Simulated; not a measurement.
# A point defect in Sn

Theory: DFT PBE, scalar-relativistic, plane waves, PAW. (420 eV cutoff, 3×3×3 k-mesh, Gaussian smearing of 0.10 eV, collinear spin)

Host crystal, relaxed:

```xyz
2
Lattice="0.0000 3.3291 3.3291 3.3291 0.0000 3.3291 3.3291 3.3291 0.0000" Properties=species:S:1:pos:R:3 pbc="T T T"
Sn    0.0000    0.0000    0.0000
Sn    1.6646    1.6646    1.6646
```

Supercell of 32 atoms, rows in host cell vectors: 1 1 1; 1 -3 1; 1 1 -3. Atoms relax at the host's cell, keeping the symmetry that the supercell leaves at the site. The cell is small, so energies carry finite-size errors of tenths of an eV. The host is a metal. Atoms are taken from and returned to the elements' standard states.

The defect is a foreign atom on a Sn site at (0.000, 0.000, 0.000) of the host cell.

```tsv
charge	E_f at the valence band top (eV)	moment (μB)	largest move (Å)	atoms near the site
0	2.32	2.06	0.15	4 Sn at 2.73 Å
```

**Question.** Which element is it? Judge by the nearest distance in charge 0 and covalent radii.
A. Hf
B. K
C. Na
D. V
E. O

**Answer.** D. The nearest neighbour is Sn at 2.73 Å, and the summed covalent radii with Sn are 3.14 Å for Hf, 3.42 Å for K, 3.05 Å for Na, 2.05 Å for O, 2.92 Å for V, so V fits best. Bonds can miss such sums by a tenth of an ångström or more.

Timing: 4 of the runs behind this needed 4.7 s to 11 min of wall time each, on 1 to 4 threads of Arm Neoverse V1 or Arm Neoverse V2 (where recorded). Of these: PBE single point, 19 s on 4 threads; PBE relaxation, 11 min on 4 threads. This isn't a like-for-like benchmark. Some machines were shared, so the times are rough. The program was a development build.
